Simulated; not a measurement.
# SnSe: a single-point run

Wanted: a converged single-point run for SnSe, and a check of what comes out. The structure is shown as the input types it.

Program: an electronic-structure code. Level of theory: density functional or hybrid calculation with the settings of its input, plane waves (as first typed). These are calculated values, not measurements.

8 further runs of the same task are left out: 2 for a known fault of the program, 6 that didn't finish.

## 1. The starting structure

Symmetry: Fm-3m, No. 225, cubic system. The conventional cell has a = 5.970 Å, b = 5.970 Å, c = 5.970 Å, α = 90.00°, β = 90.00°, γ = 90.00°. Sn (site symmetry m-3m) has 6 Se at 2.98 Å as nearest neighbours. Around Se (site symmetry m-3m) lie 6 Sn at 2.98 Å.

Structure file:

```xyz
2
Lattice="0.0000 2.9849 2.9849 2.9849 0.0000 2.9849 2.9849 2.9849 0.0000" Properties=species:S:1:pos:R:3 pbc="T T T"
Sn    0.0000    0.0000    0.0000
Se    2.9849    2.9849    2.9849
```

## 2. Running it

input.yaml

```yaml
crystal:
  lattice:
    - [0.0, 2.9848894912, 2.9848894912]
    - [2.9848894912, 0.0, 2.9848894912]
    - [2.9848894912, 2.9848894912, 0.0]
  atoms:
    - { symbol: Sn, position: [0.0, 0.0, 0.0] }
    - { symbol: Se, position: [0.5, 0.5, 0.5] }
kpoints:
  mp_grid: { grid: [6, 6, 6] }
hamiltonian:
  xc: pbe
scf:
  occupations: { method: fixed }
  n_extra_bands: 4
  max_iter: 94
output:
  forces: true
  stress: true
  eigenvalues: true
basis:
  ecutwfc: -100
```

Run with:

```console
$ dft run input.yaml --threads 4 --pin off --max-ram 3686MiB --backend cpu --events-out ev --progress --plain --runs-dir out
```

What happens when this is run?

The program refused the input before any cycle. It says: «invalid value for `basis.ecutwfc`: must be finite and > 0; got -100 eV»

The suspect setting: basis.ecutwfc is -100. The number typed is not permitted for that setting.

The cure: delete basis.ecutwfc (the default then holds).
